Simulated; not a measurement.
# Settings compared: In$_{2}$Au

input.yaml:

```yaml
crystal:
  lattice:
    - [0.0, 3.281006, 3.281006]
    - [3.281006, 0.0, 3.281006]
    - [3.281006, 3.281006, 0.0]
  atoms:
    - { symbol: Au, position: [0.0, 0.0, 0.0] }
    - { symbol: In, position: [0.25, 0.25, 0.25] }
    - { symbol: In, position: [0.75, 0.75, 0.75] }
  symmetry: { tolerance: 0.0003 }
kpoints:
  mp_grid: { grid: [5, 5, 5], shift: [0, 0, 0] }
magnetization:
  spin_polarized: false
scf:
  occupations: { method: fermi_dirac, width: 0.1103 }
hamiltonian:
  pseudopotentials: { kind: paw }
  xc: pbe
basis:
  ecutwfc: 420
output:
  forces: true
  stress: true
  eigenvalues: true
```

Launch command:

```bash
dft run input.yaml --threads 1 --pin off --max-ram 2560MiB --backend cpu --events-out ev --progress --plain --runs-dir out
```

Origin of the cell: a database entry, scaled a little.

Output of this run (shortened):

```
Pseudopotentials: kind: paw
Pseudopotential: Au, paw, valence charge 19, recommended cutoff 420 eV (normal), Au.paw
Pseudopotential: In, paw, valence charge 13, recommended cutoff 420 eV (normal), In.paw
Functional definition: PBE
  exchange = pbe_x(kappa = kappa, mu = beta*pi^2/3)
  correlation = pbe_c(beta = beta)
Crystal: 3 atoms, lattice volume = 70.640 Å³
Basis set: ecut = 420 eV, 1411 PW (Γ), exchange–correlation on 64×64×64 points (8 copies of the dense FFT grid, shifted against one another)
Bands: 27, of which v1, the nominal top of the filled ones, is band 23 counted from 1 (22 counted from 0)
Symmetry: 48 space group operations
Space group: Fm-3m (ITA 225), of the structure as read, at distance tolerance 1.2e-3 Å
k-points: 10 of 125
[… 4 lines left out …]
Initial density: superposition of atomic densities (neutral atoms: chi_scale 0, normalization atom), corrected by the library's trained network
Functional: x = pbe(κ = 0.804, μ = 0.219515), c = pbe(β = 0.066725)
SCF iter   1: F=—  HF=-24345.724716 eV  Δρ=1.53e-3  dr2=1.23e-3
SCF iter   2: F=—  HF=-24345.725482 eV  Δρ=9.31e-4  dr2=5.14e-4
SCF iter   3: F=—  HF=-24345.725355 eV  Δρ=3.54e-4  dr2=8.97e-5
SCF iter   4: F=—  HF=-24345.725324 eV  Δρ=9.61e-5  dr2=6.10e-6
SCF iter   5: F=—  HF=-24345.725322 eV  Δρ=2.21e-5  dr2=2.65e-7
SCF iter   6: F=-24345.725322 eV  HF=-24345.725322 eV  Δρ=1.90e-6  dr2=1.17e-9
SCF 1 converged in 6 iterations: F = -24345.725322 eV  dr2 = 1.17e-9
SCF converged after 6 iterations
Free energy (F): -24345.725322 eV
Harris-Foulkes:  -24345.725322 eV  (|F-HF|=1.80e-9)
Internal energy: -24345.675570 eV  (E = F + TS)
E sigma→0 (E₀):  -24345.700446 eV
Entropy (-TS):   -0.049752 eV (-16.584 meV/atom)
Fermi energy:    12.581876 eV
--- Per-component energies (eV) ---
  E_band       = -366.566299
  E_kinetic    = 1090.700071
  E_local      = -4732.948093  (includes V_loc(G=0)·N_el)
  E_nonlocal   = 804.992469
  E_hartree    = 1955.803924
  E_xc         = -660.458248
  E_vxc        = -476.251566  (∫ρ·V_xc dr)
  E_paw        = -18013.994504  (= ΣΔE_a)
  E_vpaw       = -964.668418  (= ΣTr[D̂ρ^β])
  E_aug_tail   = 0.001475  (compensation charges beyond the density's cutoff)
  E_ewald      = -4789.772662
  E_smearing   = -0.049752  (= −TS)
  Σ components = -24345.725322   (vs F -24345.725322, Δ=0.00e0)
--- Forces (eV/Å), atoms counted from 1 ---
  atom   1  Au    -0.000000     0.000000     0.000000
  atom   2  In    -0.000000    -0.000000    -0.000000
  atom   3  In    -0.000000    -0.000000    -0.000000
  max |Σ_I F_I| component: 4.44e-16 eV/Å
--- Stress (GPa, compression-positive) ---
        3.805625       0.000000      -0.000000
        0.000000       3.805625       0.000000
        0.000000       0.000000       3.805625
  P = ⅓ Tr σ = 3.8056 GPa (38.056 kbar)
```

The same input was run again with these changes:

1. `kpoints.mp_grid.shift` [0, 0, 0] → [0.5, 0.5, 0.5]; `scf.occupations.width` 0.1103 → default; `scf.occupations.method` fermi_dirac → tetrahedron_uncorrected
2. `crystal.symmetry` { tolerance: 0.0003 } → { detect: false }; `hamiltonian.dispersion` default → d3bj; `hamiltonian.hubbard` default → { sites: [{ species: Au, l: d, u_eff: 6.0 }], double_counting: amf }
3. `scf.convergence.dr2_threshold` default → 1.0e-06; `hamiltonian.xc` pbe → pbesol
4. `kpoints.mp_grid.grid` [5, 5, 5] → [2, 2, 2]; `scf.mixing.algorithm` default → broyden; `scf.mixing.beta` default → 0.2; `scf.mixing.ndim` default → 16; `scf.initial_density.chi_scale` default → 0.1

```
 run        end  SCF iterations  P (GPa)  max force component (eV/Å)  moment (μB)  ΔE(σ→0) (meV/atom)
base  converged               6     3.81                       0.000            –                   0
   1  converged               7     4.16                       0.076            –               78.68
   2  converged               9     0.75                       0.000            –                   –
   3  converged               6    -0.52                       0.000            –                   –
   4  converged              13     7.96                       0.000            –              440.51
```

Energies are compared only where functional, datasets, charge and starting cell are the same.

Not properties of the system: run 4 (too coarse or loose: `kpoints.mp_grid.grid` = [2, 2, 2]).

Caveats of the base run: no moments, though an odd count or open d shells may carry them; no spin-orbit coupling, though heavy elements are present; the k mesh is coarse if the cell is a metal.

Run 1: the k mesh keeps only part of the crystal's symmetry.
Run 3: the SCF threshold is loose for forces.

The base run ran for 0.84 s on 1 thread of Intel(R) Xeon(R) 6975P-C (Granite Rapids) (shared host), peak memory 0.39 GiB, from the program's own first density.
